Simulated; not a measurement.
Level of theory: DFT PBE, scalar-relativistic, plane waves, PAW. Settings: cutoff 420 eV, Γ-centred meshes spaced at most about 0.3 Å⁻¹, and about 0.25 Å⁻¹ or finer for metals (2π included), Gaussian smearing. No spin polarisation in the final relaxations.

Temperature and zero-point effects are left out.

Compare these two cells of Te₄Pt₃, each relaxed at this level.

A.

```cif
data_structure
_symmetry_space_group_name_H-M 'I4/mmm'
_symmetry_Int_Tables_number 139
_cell_length_a 7.0955
_cell_length_b 7.0955
_cell_length_c 8.2806
_cell_angle_alpha 90.000
_cell_angle_beta 90.000
_cell_angle_gamma 90.000
_cell_volume 416.90
loop_
_atom_site_label
_atom_site_type_symbol
_atom_site_symmetry_multiplicity
_atom_site_Wyckoff_symbol
_atom_site_fract_x
_atom_site_fract_y
_atom_site_fract_z
_atom_site_occupancy
Te1 Te 8 h 0.27316 0.27316 0.50000 1
Pt1 Pt 4 e 0.00000 0.00000 0.82426 1
Pt2 Pt 2 b 0.00000 0.00000 0.50000 1
```

B.

```cif
data_structure
_symmetry_space_group_name_H-M 'R-3m:H'
_symmetry_Int_Tables_number 166
_cell_length_a 4.0430
_cell_length_b 4.0430
_cell_length_c 36.6293
_cell_angle_alpha 90.000
_cell_angle_beta 90.000
_cell_angle_gamma 120.000
_cell_volume 518.52
loop_
_atom_site_label
_atom_site_type_symbol
_atom_site_symmetry_multiplicity
_atom_site_Wyckoff_symbol
_atom_site_fract_x
_atom_site_fract_y
_atom_site_fract_z
_atom_site_occupancy
Te1 Te 6 c 0.66667 0.33333 0.77992 1
Te2 Te 6 c 0.33333 0.66667 0.96226 1
Pt1 Pt 3 a 0.00000 0.00000 0.00000 1
Pt2 Pt 6 c 0.33333 0.66667 0.81326 1
```

Task: Which would you expect to be lower, and how large is the difference?

Result: B is lower, by 0.55 eV/atom. A has space group I4/mmm (No. 139), 29.8 Å³/atom and no gap on its mesh; B has space group R-3m (No. 166), 24.7 Å³/atom and no gap. Counting Te atoms around Pt (those within 1.25 times the shortest such distance or 1.15 times the sum of covalent radii; a slash parts the counts of unlike sites), A has Pt 4 and B has Pt 3/6. Origin: A was invented; B is a cell as deposited in COD, relaxed.

No dispersion correction is applied, so the spacing and binding between layers, chains or molecules are poorly described (R-3m), and this can change margins and order among such cells. Spin–orbit coupling, which can matter for Pt and Te, is left out. Cells relaxed within their symmetry can be saddle points.

The preference for B fits the known layered structure of this telluride, in which PtTe₂-type sheets with octahedral Pt alternate with Pt₂Te₂-type sheets held together by Pt–Pt bonds. Simple bond counting doesn't explain the margin: per formula unit, both cells have the same number of short Pt–Te contacts and of short Pt–Pt contacts. What differs is how they are arranged. A threads Pt into straight chains, with Te in squares around them and open channels between the columns, whereas B concentrates the metal–metal bonding in one kind of sheet and leaves the other Pt in a full Te octahedron, which suits the strong ligand-field splitting of a 5d metal. Better Pt 5d–Te 5p overlap and less empty space therefore probably account for most of B's advantage. The result supports B clearly over this particular chain structure, but doesn't show whether B is stable against separation into PtTe and PtTe₂.

Run times: of two of the runs behind this (PBE cell relaxation; inputs of 7 atoms), the shorter needed 3.2 min of wall time and the longer 9.3 min, on one thread of Intel Xeon Platinum 8259CL (Skylake/Cascade Lake). Launch command: `dft run input.yaml --threads 1 --pin off --max-ram 2560MiB --backend cpu --events-out ev --progress --plain --runs-dir out`. The hosts were shared with other jobs. The program was a development build.
